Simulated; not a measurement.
# GdS (Fm-3m): convergence with k mesh

Aim: find how far k mesh must go before the results for GdS settle, at PBE. This setting moves, with any that are tied to it; all else stays.

All numbers are computed with an electronic-structure code; they aren't measurements. Logs are shortened: lines on timing, memory, paths and dates and some standing lists are left out, and cuts for length are marked.

### 1 The crystal as given

It takes space group Fm-3m (No. 225, cubic). The conventional cell has a = 5.591 Å, b = 5.591 Å, c = 5.591 Å, α = 90.00°, β = 90.00°, γ = 90.00°. Around Gd (site symmetry m-3m) lie 6 S at 2.80 Å. S (site symmetry m-3m) is surrounded by 6 Gd at 2.80 Å.

The cell comes from a database or a generator and needn't be the stable form of this composition.

### 2 With k mesh 3 × 3 × 3

Input file input.yaml:

```yaml
crystal:
  lattice:
    - [0.0, 2.7955983963, 2.7955983963]
    - [2.7955983963, 0.0, 2.7955983963]
    - [2.7955983963, 2.7955983963, 0.0]
  atoms:
    - { symbol: Gd, position: [0.0, 0.0, 0.0], spin: 7.0, spin_axis: [7.0, 0.0, 0.0] }
    - { symbol: S, position: [0.5, 0.5, 0.5] }
hamiltonian:
  xc: pbe
  pseudopotentials: { kind: paw_fr }
magnetization:
  noncollinear: true
  spin_orbit: true
kpoints:
  mp_grid: { grid: [3, 3, 3] }
scf:
  occupations: { method: cold, width: 0.1 }
output:
  forces: true
  stress: true
  eigenvalues: true
```

Potentials or basis: built-in PAW.

The run is started by

```
$ dft run input.yaml --threads 2 --pin off --max-ram 5632MiB --backend cpu --events-out ev --progress --plain --runs-dir out
```

Run time: 6.9 s. Hardware: 2 threads of Arm Neoverse V1, shared host; peak memory 0.41 GiB.

Results:

- Free energy: -10248.5724 eV
- Pressure: 1.6 GPa
- Band gap on the k mesh: none (metal or under the smearing width)
- Net moment: 6.62 μB per cell
- Absolute moment: 6.76 μB per cell

### 3 With k mesh 4 × 4 × 4

Edit input.yaml of step 2 so:

```diff
@@ -15,3 +15,3 @@
 kpoints:
-  mp_grid: { grid: [3, 3, 3] }
+  mp_grid: { grid: [4, 4, 4] }
 scf:
```

Potentials or basis: built-in PAW.

The run is started by

```
$ dft run input.yaml --threads 2 --pin off --max-ram 5632MiB --backend cpu --events-out ev --progress --plain --runs-dir out
```

It took 12 s on 2 threads of Arm Neoverse V1, shared host; peak memory 0.45 GiB.

Results:

```
Free energy            : -10248.5623 eV
Pressure               : 0.8 GPa
Band gap on the k mesh : none (metal or under the smearing width)
Net moment             : 6.87 μB per cell
Absolute moment        : 6.91 μB per cell
```

### 4 With k mesh 5 × 5 × 5

Edit input.yaml of step 3 so:

```diff
@@ -15,3 +15,3 @@
 kpoints:
-  mp_grid: { grid: [4, 4, 4] }
+  mp_grid: { grid: [5, 5, 5] }
 scf:
```

The run is started by

```
$ dft run input.yaml --threads 2 --pin off --max-ram 5632MiB --backend cpu --events-out ev --progress --plain --runs-dir out
```

It took 15 s on 2 threads of Arm Neoverse V1, shared host; peak memory 0.47 GiB.

What came out:

```
Free energy            : -10248.6026 eV
Pressure               : 0.6 GPa
Band gap on the k mesh : none (metal or under the smearing width)
Net moment             : 6.74 μB per cell
Absolute moment        : 6.84 μB per cell
```

### 5 With k mesh 6 × 6 × 6

Edit input.yaml of step 4 so:

```diff
@@ -15,3 +15,3 @@
 kpoints:
-  mp_grid: { grid: [5, 5, 5] }
+  mp_grid: { grid: [6, 6, 6] }
 scf:
```

The run is started by

```
$ dft run input.yaml --threads 2 --pin off --max-ram 5632MiB --backend cpu --events-out ev --progress --plain --runs-dir out
```

It took 22 s on 2 threads of Arm Neoverse V1, shared host; peak memory 0.5 GiB.

What came out:

```
Free energy            : -10248.5954 eV
Pressure               : 0.8 GPa
Band gap on the k mesh : none (metal or under the smearing width)
Net moment             : 6.85 μB per cell
Absolute moment        : 6.90 μB per cell
```

### 6 With k mesh 7 × 7 × 7

Edit input.yaml of step 5 so:

```diff
@@ -15,3 +15,3 @@
 kpoints:
-  mp_grid: { grid: [6, 6, 6] }
+  mp_grid: { grid: [7, 7, 7] }
 scf:
```

Potentials or basis: built-in PAW.

The run is started by

```
$ dft run input.yaml --threads 2 --pin off --max-ram 5632MiB --backend cpu --events-out ev --progress --plain --runs-dir out
```

Wall time 27 s (2 threads of Arm Neoverse V1, shared host); peak memory 0.53 GiB.

Results (log left out):

```yaml
Free_energy: -10248.5828 eV
Pressure: 0.9 GPa
Band_gap_on_the_k_mesh: none (metal or under the smearing width)
Net_moment: 6.71 μB per cell
Absolute_moment: 6.81 μB per cell
```

### 7 With k mesh 9 × 9 × 9

Edit input.yaml of step 6 so:

```diff
@@ -15,3 +15,3 @@
 kpoints:
-  mp_grid: { grid: [7, 7, 7] }
+  mp_grid: { grid: [9, 9, 9] }
 scf:
```

The run is started by

```
$ dft run input.yaml --threads 2 --pin off --max-ram 5632MiB --backend cpu --events-out ev --progress --plain --runs-dir out
```

It took 47 s on 2 threads of Arm Neoverse V1, shared host; peak memory 0.6 GiB.

Results (log left out):

```
Free energy            : -10248.5864 eV
Pressure               : 0.8 GPa
Band gap on the k mesh : none (metal or under the smearing width)
Net moment             : 6.79 μB per cell
Absolute moment        : 6.85 μB per cell
```

### 8 With k mesh 11 × 11 × 11

Edit input.yaml of step 7 so:

```diff
@@ -15,3 +15,3 @@
 kpoints:
-  mp_grid: { grid: [9, 9, 9] }
+  mp_grid: { grid: [11, 11, 11] }
 scf:
```

The run is started by

```
$ dft run input.yaml --threads 2 --pin off --max-ram 5632MiB --backend cpu --events-out ev --progress --plain --runs-dir out
```

It took 79 s on 2 threads of Arm Neoverse V1, shared host; peak memory 0.72 GiB.

The run converged. Its results:

| Item | Value |
| --- | --- |
| Free energy | -10248.5799 eV |
| Pressure | 0.8 GPa |
| Band gap on the k mesh | none (metal or under the smearing width) |
| Net moment | 6.69 μB per cell |
| Absolute moment | 6.81 μB per cell |

### 9 With k mesh 13 × 13 × 13

Edit input.yaml of step 8 so:

```diff
@@ -15,3 +15,3 @@
 kpoints:
-  mp_grid: { grid: [11, 11, 11] }
+  mp_grid: { grid: [13, 13, 13] }
 scf:
```

Potentials or basis: built-in PAW.

The run is started by

```
$ dft run input.yaml --threads 2 --pin off --max-ram 5632MiB --backend cpu --events-out ev --progress --plain --runs-dir out
```

The program printed:

```text
Warning: output.stress: scf.convergence.dr2_threshold = 1e-7 eV (the SCF's general default) is looser than the 2e-10 eV advised for a printed stress (1e-10 eV for each atom of the cell: 2). What an SCF threshold leaves in a stress goes as its square root, and in the free energy as the threshold itself, and one threshold admits the most on a small cell: of the crystals measured, under no hybrid functional and no lock of the moments, on runs that ended without the residual-converged pass, on stresses that held no estimate of that error, the worst erred by over 100 MPa in a component at 1e-7 eV an atom and by under 5 at 1e-10. Set scf.convergence.dr2_threshold to 2e-10 eV or tighter. The threshold is an SCF's pass mark: one that does not reach it within its budget of iterations ends unconverged, or closes short of it on a stop that the run arms, and scf.convergence.dr2_threshold's page says what that costs each kind of run
Warning: RAYON_NUM_THREADS=2 ignored (pool sized by the plan → 2); use --threads N
band count auto-derived: 38, from the close of a first SCF at 32 (N_el = 24.0; filled up to band 24; 32 by the electrons, moments and atoms)
Engine: dft, aarch64-unknown-linux-gnu
Pseudopotentials: kind: paw_fr
Pseudopotential: Gd, paw_fr, valence charge 18, recommended cutoff 420 eV (normal), Gd.paw#standard-fr
Pseudopotential: S, paw_fr, valence charge 6, recommended cutoff 420 eV (normal), S.paw#standard-fr
Functional definition: PBE
  parameter kappa = 0.804
  parameter beta = 0.06672455060314922
  exchange = pbe_x(kappa = kappa, mu = beta*pi^2/3)
  correlation = pbe_c(beta = beta)
Crystal: 2 atoms, lattice volume = 43.697 Å³
Basis set: ecut = 420 eV, 869 PW (Γ), exchange–correlation on 54×54×54 points (8 copies of the dense FFT grid, shifted against one another)
Bands: 32, of which v1, the nominal top of the filled ones, is band 24 counted from 1 (23 counted from 0)
Symmetry: 8 space group operations + 8 with time reversal
Magnetic group: BNS 139.537 (UNI 1197), of the structure as read, at distance tolerance 3.5e-5 Å
k-points: 196 of 2197 (time reversal used)
Projection manifold: j_resolved (fully-relativistic pseudo-atomic orbitals)
Non-local potential: Gd, projectors of the file, l = 0: 3, l = 1: 4, l = 2: 4, l = 3: 6
Non-local potential: S, projectors of the file, l = 0: 2, l = 1: 4, l = 2: 4
PAW form: soft (Blöchl's): semilocal exchange-correlation on the pseudo side does not see the compensation charge
PAW one-centre angular grid: Gd, 590 points (default); XC on 64 Gauss nodes
PAW one-centre angular grid: S, 110 points (default); XC on 64 Gauss nodes
Initial density: superposition of atomic densities (chi_scale 0.1, normalization cell, long waves kept (reshape's long-wave potential 0.00 eV rms))
Starting moments: Σ|m| = 7 μB on 1 of 2 sites
Initial wavefunctions: pseudopotential atomic-orbital guess
Functional: x = pbe(κ = 0.804, μ = 0.2195149727645171), c = pbe(β = 0.06672455060314922)
SCF iter   1: F=—  HF=-10246.339305 eV  |F-HF|=—  |Δ(HF+E_count)|=         —  Δρ=3.43e-1  dr2=4.25e0  dr2_m=1.18e1  ethr=3.10e-3  |M|=6.15e0 ∫|m|=6.36e0 μB  |m|>n=0.0e0 m-floor=0.0e0 τ_xc=0.0e0 mc-row=0.0e0  β_m=1.00  ⟨swp⟩=6.0  Hψ=30885  notcnv=0
preconditioner: auto → Kerker (q_TF=auto, 2.469 Å⁻¹)  [metal: Δε(μ)=0.001 eV  Ē_g=9.365 eV  σ=0.100 eV  W_gap=0.01  n_scr=14 (ndim 8)  ℏωp=26.3 eV  f_vac=0.000  D(μ)=9.20/eV (n_scr^D=168)]
spin=Noncollinear: Kerker preconditioning applied to the charge; magnetization (m_x, m_y, m_z) channels mix plain (no charge-response kernel on spin).
[... 55 lines left out ...]
  k-point 195: bands = ["-31.5616", "-28.5929", "-11.7228", "-11.0139", "-8.0548", "-7.0919", "-6.4992", "-6.0808", "-0.2514", "-0.1868", "8.2080", "8.4741", "8.6361", "8.8259", "8.9559", "8.9662", "9.1467", "9.2107", "9.2271", "9.2518", "9.4554", "9.5886", "9.6019", "13.7383", "13.9100", "14.0182", "14.1415", "14.2526", "14.4164", "14.5268", "14.5389", "15.0952"]
Bands: 38, of which v1, the nominal top of the filled ones, is band 24 counted from 1 (23 counted from 0)
Projection manifold: j_resolved (fully-relativistic pseudo-atomic orbitals)
Initial density: handed on by an earlier stage of this run
Starting moments: Σ|m| = 7 μB on 1 of 2 sites; this step starts from the density that it was given
iter 1 solved again at ethr=4.76e-7 eV; its pass at ethr=3.10e-3 eV (dr2=1.14e-4 eV) is discarded
SCF iter   1: F=—  HF=-10248.582014 eV  |F-HF|=—  |Δ(HF+E_count)|=         —  Δρ=1.52e-6  dr2=8.70e-10  dr2_m=1.44e-10  ethr=4.76e-7  |M|=6.74e0 ∫|m|=6.82e0 μB  |m|>n=0.0e0 m-floor=0.0e0 τ_xc=4.4e-4 mc-row=0.0e0  β_m=0.30  ⟨swp⟩=3.0  Hψ=56322  notcnv=0
eigensolver tolerance schedule: the retry pair's looser diagonalisation over-reported the residual by 131459.41 of it (diagonalisation noise at an unbounded share of the residual, at the tolerance the schedule requests for it); recorded, not acted on — ethr = c·dr2/N_el stays at c = 1.0e-1
preconditioner: auto → Kerker (q_TF=auto, 2.469 Å⁻¹)  [metal: Δε(μ)=0.004 eV  Ē_g=11.748 eV  σ=0.100 eV  W_gap=0.03  n_scr=14 (ndim 8)  ℏωp=26.3 eV  f_vac=0.000  D(μ)=2.08/eV (n_scr^D=14)]
spin=Noncollinear: Kerker preconditioning applied to the charge; magnetization (m_x, m_y, m_z) channels mix plain (no charge-response kernel on spin).
SCF iter   2: F=—  HF=-10248.582014 eV  |F-HF|=—  |Δ(HF+E_count)|=   7.56e-8  S|Δr|=    0.00e0  Δρ=1.80e-6  dr2=1.52e-9  dr2_m=5.45e-11  ethr=3.62e-12  |M|=6.74e0 ∫|m|=6.82e0 μB  |m|>n=0.0e0 m-floor=0.0e0 τ_xc=4.4e-4 mc-row=0.0e0  β_m=0.30  ⟨swp⟩=8.9  Hψ=37967  notcnv=0
SCF iter   3: F=-10248.582014 eV  HF=-10248.582014 eV  |F-HF|=1.09e-11  |Δ(HF+E_count)|=  1.00e-10  S|Δr|=    0.00e0  Δρ=9.95e-7  dr2=5.80e-10  dr2_m=5.76e-12  ethr=3.62e-12  |M|=6.74e0 ∫|m|=6.82e0 μB  |m|>n=0.0e0 m-floor=0.0e0 τ_xc=4.4e-4 mc-row=0.0e0  ⟨swp⟩=1.2  Hψ=17781  notcnv=0
SCF 2 converged in 3 iterations: F = -10248.582014 eV  dr2 = 5.80e-10
SCF converged after 19 iterations (16 of them on 32 bands)
Stability not checked: this state was not tested for a lower state beside it, because cold or Methfessel-Paxton smearing, or corrected tetrahedra, fill the levels in a way that the test cannot read (fill_not_monotonic; see scf.lower_state_search)
Magnetization: |M| = 6.7373 μB,  M = (+6.7373, +0.0000, +0.0000) μB
Absolute magnetization: 6.8247 μB (∫|m|, with the PAW one-centre terms)
  site 0: m = (+6.7092, +0.0000, +0.0000) μB, |m| = 6.7092 μB  (R = 1.15 Å)
  site 1: m = (-0.0319, +0.0000, +0.0000) μB, |m| = 0.0319 μB  (R = 1.15 Å)
Free energy (F): -10248.582014 eV
Harris-Foulkes:  -10248.582014 eV  (|F-HF|=1.09e-11)
Internal energy: -10248.579577 eV  (E = F + TS)
E sigma→0 (E₀):  -10248.581202 eV
Entropy (-TS):   -0.002436 eV (-1.218 meV/atom)
Fermi energy:    13.667407 eV
--- Per-component energies (eV) ---
  E_band       = 19.855325
  E_kinetic    = 511.169133
  E_local      = -2160.913996  (includes V_loc(G=0)·N_el)
  E_nonlocal   = 322.358896
  E_hartree    = 900.837664
  E_xc         = -331.243069
  E_vxc        = -341.820541  (∫ρ·V_xc dr)
  E_paw        = -7062.259704  (= ΣΔE_a)
  E_vpaw       = -112.614312  (= ΣTr[D̂ρ^β])
  E_aug_tail   = 0.000002  (compensation charges beyond the density's cutoff)
  E_ewald      = -2428.528503
  E_smearing   = -0.002436  (= −TS)
  E_closure    = -0.000000  (closes the sum)
  Σ components = -10248.582014   (vs F -10248.582014, Δ=0.00e0)
--- Forces (eV/Å), atoms counted from 1 ---
  atom   1  Gd     0.00000000     0.00000000     0.00000000
  atom   2  S      0.00000000     0.00000000    -0.00000000
  max |Σ_I F_I| component: 5.42e-20 eV/Å
--- Stress (GPa, compression-positive) ---
        0.825031       0.000000       0.000000
        0.000000       0.787057       0.000000
        0.000000       0.000000       0.787057
  P = ⅓ Tr σ = 0.7997 GPa (7.997 kbar)
--- Band table (eV; the first three rows and the last of 196) ---
  k-point 0: bands = ["-31.5906", "-28.6330", "-11.5693", "-10.8711", "-7.7690", "-6.7977", "-6.2009", "-5.7062", "-1.0862", "-1.0515", "8.6344", "8.7594", "8.8152", "9.0161", "9.2557", "9.3903", "9.4524", "10.1638", "10.2235", "10.2912", "11.0396", "11.0556", "11.0641", "13.5762", "13.6180", "13.6579", "13.9422", "14.0894", "14.1549", "14.1848", "14.2387", "14.3619", "14.4715", "14.5142", "14.5155", "14.6690", "14.6941", "14.8469"]
  k-point 1: bands = ["-31.5893", "-28.6312", "-11.5763", "-10.8790", "-7.7833", "-6.8151", "-6.2210", "-5.7276", "-1.0169", "-0.9685", "8.6200", "8.7402", "8.8007", "9.0160", "9.2490", "9.3771", "9.4508", "9.9424", "10.0750", "10.1428", "10.7331", "10.8368", "10.8624", "13.6934", "13.7414", "13.7684", "13.8443", "14.0829", "14.0894", "14.2424", "14.3427", "14.3961", "14.5113", "14.5975", "14.6975", "14.8171", "14.8220", "14.8653"]
  k-point 2: bands = ["-31.5858", "-28.6264", "-11.5960", "-10.9006", "-7.8226", "-6.8631", "-6.2777", "-5.7774", "-0.8234", "-0.7410", "8.5149", "8.6888", "8.7772", "9.0156", "9.2282", "9.2935", "9.3529", "9.4525", "9.7700", "9.8259", "10.1313", "10.3857", "10.4417", "13.6886", "13.8888", "14.0248", "14.0676", "14.0949", "14.1199", "14.2818", "14.3391", "14.4357", "14.5170", "14.8658", "14.9201", "14.9811", "15.5934", "15.6024"]
  k-point 195: bands = ["-31.5616", "-28.5929", "-11.7228", "-11.0139", "-8.0548", "-7.0919", "-6.4992", "-6.0808", "-0.2514", "-0.1868", "8.2080", "8.4741", "8.6361", "8.8260", "8.9559", "8.9663", "9.1467", "9.2107", "9.2271", "9.2518", "9.4554", "9.5886", "9.6019", "13.7384", "13.9101", "14.0182", "14.1415", "14.2526", "14.4164", "14.5268", "14.5390", "15.0952", "15.3459", "15.8623", "16.7149", "17.3395", "17.4049", "17.8290"]
```

Run time: 2 min. Hardware: 2 threads of Arm Neoverse V1, shared host; peak memory 0.88 GiB.

What came out:

| Property | Result |
| --- | --- |
| Free energy | -10248.5820 eV |
| Pressure | 0.8 GPa |
| Band gap on the k mesh | none (metal or under the smearing width) |
| Net moment | 6.74 μB per cell |
| Absolute moment | 6.82 μB per cell |

### 10 The series at a glance

```csv
k mesh,"energy less the tightest run, at zero smearing (meV/atom)",pressure (GPa),absolute moment (μB),SCF cycles,CPU time (s),peak memory (GiB)
3 × 3 × 3,5.85,1.56,6.76,16,13,0.41
4 × 4 × 4,9.01,0.79,6.91,18,23,0.45
5 × 5 × 5,-10.53,0.59,6.84,19,29,0.47
6 × 6 × 6,-6.33,0.75,6.90,20,43,0.5
7 × 7 × 7,-0.09,0.86,6.81,17,54,0.53
9 × 9 × 9,-2.52,0.78,6.85,18,94,0.6
11 × 11 × 11,0.96,0.80,6.81,19,160,0.72
13 × 13 × 13,0.00,0.80,6.82,19,240,0.88
```

Against the tightest run, the energy stays within 1 meV/atom from 11 × 11 × 11 on; the pressure stays within 0.1 GPa from 6 × 6 × 6 on; the absolute moment stays within 0.02 μB from 11 × 11 × 11 on. Meshes of other sizes hit other points, so gaps and Fermi surfaces needn't settle smoothly. The tightest run that finished is the yardstick and may itself not be fully converged.

Caveats: a cell with one magnetic atom can't hold antiferromagnetic order, which such compounds often take; without U or exact exchange the f levels are misplaced, which can close gaps and shift moments and volumes; the thresholds are loose for stress.
